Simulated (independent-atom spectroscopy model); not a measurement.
**GaCl₃: neutron scattering length density**

Material: GaCl₃, density 2.494 g/cm³ (from a cell in the Crystallography Open Database). Calculated from tabulated bound coherent scattering lengths (real part) and cross sections, with absorption scaled as 1/v; nuclear scattering only.

Wavelength 4.75 Å.

```
Scattering length density                                : 3.07 × 10⁻⁶ Å⁻²
Critical q                                               : 0.0124 Å⁻¹
Absorption coefficient                                   : 2.33 cm⁻¹
Incoherent coefficient                                   : 0.137 cm⁻¹
N × coherent cross section (no crystal structure)        : 0.352 cm⁻¹
1/e length, absorption and incoherent                    : 4.06 mm
X-ray scattering length density at Cu Kα (rₑNΣf₁, Henke) : 19.7 × 10⁻⁶ Å⁻²
```
